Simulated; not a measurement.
# Two runs on CSO

Structure from Materials Project entry mp-634755 (possibly hypothetical), not relaxed further.

First run: DFT, r2SCAN, PAW with the program's default frozen-core files, scalar-relativistic.

Command: `dft run input.yaml --threads 1 --pin off --max-ram 4096MiB --backend cpu --events-out ev --progress --plain --runs-dir out` The run took 99 s on 1 thread of Intel(R) Xeon(R) Platinum 8259CL CPU @ 2.50GHz (Skylake/Cascade Lake), on a shared host, peak memory 0.66 GiB.

```yaml
crystal:
  lattice:
    - [2.600716, -3.627861, 0.0]
    - [2.600716, 3.627861, 0.0]
    - [-0.93099, 0.0, 4.141623]
  atoms:
    - { symbol: C, position: [0.580387, 0.580387, 0.248345] }
    - { symbol: S, position: [0.311682, 0.311682, 0.998505] }
    - { symbol: O, position: [0.783742, 0.783742, 0.436429] }
kpoints:
  mp_grid: { grid: [7, 7, 7] }
  band_path:
    path:
      - [0.0, 0.0, 0.0]
      - [-0.5, 0.5, 0.0]
      - [-0.5, 0.5, 0.5]
      - [0.0, 0.0, 0.5]
      - [0.0, 0.0, 0.0]
      - [-0.5, 0.0, 0.5]
      - [0.0, 0.0, 0.0]
      - [-0.5, 0.0, 0.0]
    npoints: 14
scf:
  occupations: { method: fermi_dirac, width: 0.03 }
hamiltonian:
  xc: r2scan
  pseudopotentials: { kind: paw }
output:
  forces: true
  stress: true
  eigenvalues: true
  efg: { contact_densities: true }
  populations: true
  bader: true
  dos: { projected: true, de: 0.2, e_range: [-14, 8] }
  write_density: true
  write_potential: true
  elf: true
  volumetric_format: npy
```

Result: converged; pressure -1.66 GPa; largest force 1.653 eV/Å; gap on the k mesh 5.37 eV (the mesh can miss the band edges); 7 SCF iterations.

The input is then changed:

```diff
@@ -23,4 +23,5 @@
 scf:
   occupations: { method: fermi_dirac, width: 0.03 }
+  lower_state_search: full
 hamiltonian:
   xc: r2scan
@@ -32,9 +33,9 @@
   efg: { contact_densities: true }
   populations: true
-  bader: true
-  dos: { projected: true, de: 0.2, e_range: [-14, 8] }
   write_density: true
   write_potential: true
   elf: true
   volumetric_format: npy
+basis:
+  xc_grid: 1
```

Question: Predict the outcome of the changed run.

Answer: It converged; energy at zero smearing -0.3 meV/atom from the first run; pressure -1.66 GPa; largest force 1.646 eV/Å; gap on the k mesh 5.37 eV (the mesh can miss the band edges); 10 SCF iterations.
